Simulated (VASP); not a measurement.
Crystal: WO2.

```xyz
6
Lattice="4.8600 0.0000 0.0000 0.0000 4.8600 0.0000 0.0000 0.0000 2.7700" Properties=species:S:1:pos:R:3 pbc="T T T"
W     0.0000    0.0000    0.0000
W     2.4300    2.4300    1.3850
O     1.4580    1.4580    0.0000
O     0.9720    3.8880    1.3850
O     3.4020    3.4020    0.0000
O     3.8880    0.9720    1.3850
```

Base run:

| Item | Value |
| --- | --- |
| Program | VASP 6.6.1 |
| Functional | PBEsol |
| Potentials or basis | VASP PAW PBE potentials, release 64 (W_sv, O) |
| Cutoff | 520 eV |
| k mesh | 5 × 5 × 8 |
| Occupations | gaussian, width 0.05 eV |
| Spin | collinear spin, ferromagnetic start |
| Starting moments | [0.5, 0.5, 0.0, 0.0, 0.0, 0.0] μB |
| Hubbard terms | W d U = 2 eV |

Its results: band gap on the k mesh none (metal or under the smearing width); pressure 17.9 GPa; net moment 0.63 μB per cell; site moments W +0.24; O +0.01 μB; largest force 3.748 eV/Å.

**Question.** The run is repeated on the same cell with these changes: spin from collinear spin, ferromagnetic start to collinear spin, antiferromagnetic start; moments at the start from [0.5, 0.5, 0.0, 0.0, 0.0, 0.0] to [0.5, -0.5, 0.0, 0.0, 0.0, 0.0]. What comes out?

**Answer.** Band gap on the k mesh none (metal or under the smearing width); pressure 17.9 GPa; net moment 0.00 μB per cell; site moments W +0.21, -0.21; O -0.01, +0.01 μB; largest force 3.741 eV/Å.

Caveats: the PAW data sets were made with another functional, which shifts forces and pressure a little.

Cost: of two timed runs behind this (PBEsol+U single point; inputs of 6 atoms), the shorter took 74 s of wall time and the longer 91 s, on one MPI rank of Intel Xeon Platinum 8488C (Sapphire Rapids). Launch command: `mpirun -np 1 vasp_std > vasp.out`. The hosts were shared with other jobs.
